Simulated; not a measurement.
What moves the field gradients of Te4Mo3?

Cell of run 1: a measured structure from the Crystallography Open Database (COD), atoms as given.

```cif
data_Te4Mo3
_symmetry_space_group_name_H-M 'R-3:H'
_symmetry_Int_Tables_number 148
_cell_length_a 10.1790
_cell_length_b 10.1790
_cell_length_c 11.6740
_cell_angle_alpha 90.000
_cell_angle_beta 90.000
_cell_angle_gamma 120.000
loop_
_atom_site_label
_atom_site_type_symbol
_atom_site_symmetry_multiplicity
_atom_site_Wyckoff_symbol
_atom_site_fract_x
_atom_site_fract_y
_atom_site_fract_z
Te1 Te 6 c 0.0000 0.0000 0.2911
Te3 Te 18 f 0.2971 0.3353 0.5803
Mo Mo 18 f 0.5230 0.3507 0.4322
```

One atom of each set is listed; the run and its k-mesh use a cell of 14 atoms with edges of 7.05, 7.05, 7.05 Å.

Relaxed positions (PBE, cell held):

Te1 (0.0000, 0.0000, 0.2928)
Te3 (0.2954, 0.3331, 0.5806)
Mo (0.5243, 0.3514, 0.4319)

All runs are DFT with the program (plane waves and PAW, scalar-relativistic unless spin–orbit coupling is named, Γ-centred meshes, Fermi–Dirac smearing where given) in this cell.

Run 1: PBE, gradients read without the response of the cores, atoms as given; 420 eV, 5×5×5 k-points, smearing 0.05 eV.
Run 2: PBE, gradients read without the response of the cores, atoms relaxed; 420 eV, 5×5×5 k-points, smearing 0.05 eV.
Run 3: r2SCAN, gradients read without the response of the cores, at the relaxed atoms; 500 eV, 5×5×5 k-points, smearing 0.05 eV.

```tsv
run	Te1 V_zz (η)	Te3 V_zz (η)	Mo V_zz (η)
1	-8.83 (0.00)	10.70 (0.78)	3.41 (0.27)
2	?	?	?
3	-8.14 (0.00)	11.79 (0.76)	3.48 (0.25)
```

V_zz in 10²¹ V/m².

(1) Estimate the row of run 2.

Answers

(1) Te1: -7.88 (0.00); Te3: 11.21 (0.78); Mo: 3.45 (0.32). It lies nearest to run 3, from whose tensors on these sites it differs by 0.66 at most (largest principal value of the difference, on Te3). Taken one at a time, the positions of the atoms (as given or relaxed) move the tensors on these sites by up to 0.95 (largest principal value of the change, on Te1), the functional (r2SCAN with its higher cutoff) by 0.66 (Te3). Without a gap such differences can lie within the error of the k-mesh, so this order isn't firm.

Without spin–orbit coupling the gradients at and beside Te can be off by some per cent, at some sites by more. In runs 1, 2, 3 there is no gap above 0.1 eV, so the gradients can move by 10 % or more with the k-mesh. In run 3 the atoms aren't at the calculated equilibrium (largest force 0.28 eV/Å).

Timing: 3 timed runs behind this (inputs of 14 atoms) needed 24 to 89 s of wall time each, on one thread of AMD EPYC 9R45 (Zen 5). Launch command: `dft run input.yaml --threads 1 --pin off --max-ram 3072MiB --backend cpu --events-out ev --progress --plain --runs-dir out`. The hosts were shared with other jobs. The program was a development build.
